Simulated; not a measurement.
Runs of the program on BW2. Symmetry: I4/mcm, No. 140, tetragonal system. Conventional cell: a = 5.568 Å, b = 5.568 Å, c = 4.744 Å, α = 90.00°, β = 90.00°, γ = 90.00°. Around W (site symmetry m2m) lie 4 B at 2.38 Å and 3 W at 2.66 to 2.69 Å. Around B (site symmetry 422) lie 2 B at 2.37 Å and 8 W at 2.38 Å.

```tsv
task	level	cutoff (eV)	basis error allowed	pressure (GPa)	largest force (eV/Å)
band structure	PBEsol	284	0.002 eV/atom	-3.4	0.11
single point	PBEsol	308	0.001 eV/atom	-3.4	0.11
band structure	LDA	284	0.002 eV/atom	-9.3	(a)
band structure	r2SCAN	284	0.002 eV/atom	0.1	0.10
```

Alike in all rows: potentials or basis all-electron LAPW, scalar-relativistic; no spin polarisation; cell as given; k mesh 7 × 7 × 7; smearing fermi-dirac 0.05 eV.

**Question.** Estimate the missing entries.

**Answer.** (a) 0.14.

Not every run made on this cell is shown here.

Run times: 4 timed runs behind this (inputs of 6 atoms) took 25 to 39 s of wall time each, on 4 threads of Arm Neoverse V1 or Intel Xeon 6975P-C (Granite Rapids). The hosts were shared, and the program was a development build.
